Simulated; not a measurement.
# Convergence of ZrS

```
CELL_PARAMETERS angstrom
0.00000 2.62500 2.62500
2.62500 0.00000 2.62500
2.62500 2.62500 0.00000
ATOMIC_POSITIONS crystal
Zr 0.00000 0.00000 0.00000
S 0.50000 0.50000 0.50000
```

Atoms are numbered in the order listed.

The cell is COD entry 9008781, as deposited and not checked against the literature; nothing was relaxed. It differs from other determinations.

Level of theory: DFT, PBE, PAW with the program's default frozen-core files, scalar-relativistic.

Numerical set-up: a Γ-centred 9×9×9 k mesh, Fermi–Dirac smearing of 0.03 eV, cutoff 420 eV, no spin polarisation. One setting is then changed at a time.

```csv
k mesh,free energy less the base's (meV/atom),P (GPa)
9×9×9 (base),0.0,-1.69
3×3×3,95.6,0.22
4×4×4,-11.9,?
7×7×7,?,-1.58
13×13×13,-5.0,-1.67
```

Q: Fill in "P (GPa)" for the row "4×4×4".

A: -2.07.

Q: Fill in "free energy less the base's (meV/atom)" for the row "7×7×7".

A: -6.4.

Time and hardware: 5 timed runs behind this (inputs of 2 atoms) needed 1 to 11 s of wall time each (median 1.1 s), on one thread of AMD EPYC 9R45 (Zen 5), where recorded. Some hosts were shared, so the times are rough. The program was a development build.
